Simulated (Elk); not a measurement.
Here is an Elk 11.2.3 (patched build) calculation.

File elk.in:

```
tasks
  0
  53
  33
  43

xctype
  100 106 131

rgkmax
  8.0

gmaxvr
  14.0

lmaxapw
  9

lmaxo
  8

nrmtscf
  1.5

nempty
  12

epspot
  1e-06

epsengy
  1e-05

maxscl
  120

stype
  3

swidth
  0.001837466

spinorb
  .true.

plot3d
  0 0 0
  1 0 0
  0 1 0
  0 0 1
  23 23 23

tshift
  .false.

sppath
  './'

avec
  0.00000000000 6.03531281052 6.03531281052
  6.03531281052 0.00000000000 6.03531281052
  6.03531281052 6.03531281052 0.00000000000

atoms
  2
  'Ba.in'
  1
  0.0000000000 0.0000000000 0.0000000000   0.000 0.000 0.000
  'S.in'
  1
  0.5000000000 0.5000000000 0.5000000000   0.000 0.000 0.000

ngridk
  6 6 6
```

File Ba.in:

```
 'Ba'                                       : spsymb
 'barium'                                   : spname
  -56.0000                                  : spzn
   250331.8071                              : spmass
  0.267261E-06    2.8000    58.1865    700    : rminsp, rmt, rmaxsp, nrmt
  18                                        : nstsp
   1   0   1   2.00000  T                   : nsp, lsp, ksp, occsp, spcore
   2   0   1   2.00000  T
   2   1   1   2.00000  T
   2   1   2   4.00000  T
   3   0   1   2.00000  T
   3   1   1   2.00000  T
   3   1   2   4.00000  T
   3   2   2   4.00000  T
   3   2   3   6.00000  T
   4   0   1   2.00000  T
   4   1   1   2.00000  T
   4   1   2   4.00000  T
   4   2   2   4.00000  F
   4   2   3   6.00000  F
   5   0   1   2.00000  F
   5   1   1   2.00000  F
   5   1   2   4.00000  F
   6   0   1   2.00000  F
   1                                        : apword
    0.1500   0  F                           : apwe0, apwdm, apwve
   0                                        : nlx
  7    : nlorb
   0   2                                    : lorbl, lorbord
    0.1500   0  F                           : lorbe0, lorbdm, lorbve
    0.1500   1  F
   1   2                                    : lorbl, lorbord
    0.1500   0  F                           : lorbe0, lorbdm, lorbve
    0.1500   1  F
   2   2                                    : lorbl, lorbord
    0.1500   0  F                           : lorbe0, lorbdm, lorbve
    0.1500   1  F
   2   2                                    : lorbl, lorbord
    0.1500   0  F                           : lorbe0, lorbdm, lorbve
   -3.2515   0  T
   0   2                                    : lorbl, lorbord
    0.1500   0  F                           : lorbe0, lorbdm, lorbve
   -1.2408   0  T
   1   2                                    : lorbl, lorbord
    0.1500   0  F                           : lorbe0, lorbdm, lorbve
   -0.6670   0  T
   3   2
    0.5000   0  F
    0.5000   1  F
```

File S.in:

```
 'S'                                        : spsymb
 'sulphur'                                  : spname
  -16.0000                                  : spzn
   58450.91931                              : spmass
  0.500000E-06    2.2000    35.5775    400    : rminsp, rmt, rmaxsp, nrmt
   7                                        : nstsp
   1   0   1   2.00000  T                   : nsp, lsp, ksp, occsp, spcore
   2   0   1   2.00000  T
   2   1   1   2.00000  T
   2   1   2   4.00000  T
   3   0   1   2.00000  F
   3   1   1   2.00000  F
   3   1   2   2.00000  F
   1                                        : apword
    0.1500   0  F                           : apwe0, apwdm, apwve
   0                                        : nlx
  4    : nlorb
   0   2                                    : lorbl, lorbord
    0.1500   0  F                           : lorbe0, lorbdm, lorbve
    0.1500   1  F
   1   2                                    : lorbl, lorbord
    0.1500   0  F                           : lorbe0, lorbdm, lorbve
    0.1500   1  F
   0   2                                    : lorbl, lorbord
    0.1500   0  F                           : lorbe0, lorbdm, lorbve
   -0.6346   0  T
   2   2
    0.3000   0  F
    0.3000   1  F
```

Potentials or basis: APW+lo.

Command:

```sh
$ OMP_NUM_THREADS=4 elk
```

Question: Predict the band gap on the k mesh.

Answer: 2.25 eV, indirect (least direct gap 2.32 eV).

Caveat: spin-orbit coupling enters by a second variation, which tends to give splittings of heavy p shells too low and no reliable volumes.

**The experiment to reproduce.**

From a printed reference work, monograph, original work of 1988, for a bulk crystal of BaS at 2 K: band gap 3.806 eV (indirect).

Measured gap of BaS: 3.806 eV (indirect; 2 K; a printed reference work, monograph, original work of 1988). This calculation gives 2.25 eV (-1.55 eV). The value is that of BLYP on a finite k mesh, which can miss the band edges, without temperature or zero-point motion. Semilocal functionals fall short of measured gaps as a rule.

The Elk run behind this (2 atoms in its input) needed 37 s (wall time) on 4 threads of Arm Neoverse V2. The host was shared with other jobs.
